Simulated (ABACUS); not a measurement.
Runs of ABACUS 3.10.1 on BN. It takes space group R3m (No. 160, trigonal). The conventional cell has a = 2.502 Å, b = 2.502 Å, c = 10.119 Å, α = 90.00°, β = 90.00°, γ = 120.00°. Around N (site symmetry 3m) lie 3 B at 1.44 Å. B (site symmetry 3m) is surrounded by 3 N at 1.44 Å. The cell is a database's computed one.

```tsv
task	level	potentials or basis	cell	k mesh	cutoff (eV)	SCF threshold on the density	eigensolver	symmetry key	path	points for each segment of the path	gap on the mesh (eV)	pressure (GPa)	largest force (eV/Å)
single point	PW91	GBRV ultrasoft 1.5 PBE, plane waves	as given	10 × 10 × 10	544	1e-08	dav	1	-	-	(a)	3.0	-
single point	rSCAN	SG15 ONCV 1.2 PBE, plane waves	as given	8 × 8 × 8	1320	1e-08	dav	1	-	-	(b)	-2.2	0.01
single point	TASK	SG15 ONCV 1.2 PBE, plane waves	as given	8 × 8 × 8	1320	1e-08	dav	1	-	-	6.78	123.5	0.04
relaxation of cell and atoms	rSCAN	SG15 ONCV 1.2 PBE, plane waves	relaxed	8 × 8 × 8	1320	1e-08	dav	1	-	-	4.88	0.0	-
```

Alike in all rows: no spin polarisation; smearing fermi-dirac 0.05 eV.

Fill in the values left out.

(a) 4.25; (b) 4.84.

Caveats: the potentials were made for another functional, which shifts forces and pressure; the pressure on the cell as given is tens of GPa (some runs).

A k mesh can miss the band edges.

Runs at the PBE level aren't shown here.

Wall time of the runs with 2 atoms in the input: PW91 band structure, 6.6 s; rSCAN band structure, 42 s; TASK band structure, 1.7 min; rSCAN cell relaxation, 5.2 min. They ran on 4 MPI ranks of various Intel Xeon processors. Launch command of the longest: `OMP_NUM_THREADS=1 mpirun -np 4 abacus > log`. The times give a sense of scale, and aren't a controlled comparison. The hosts were shared, so the times are rough.
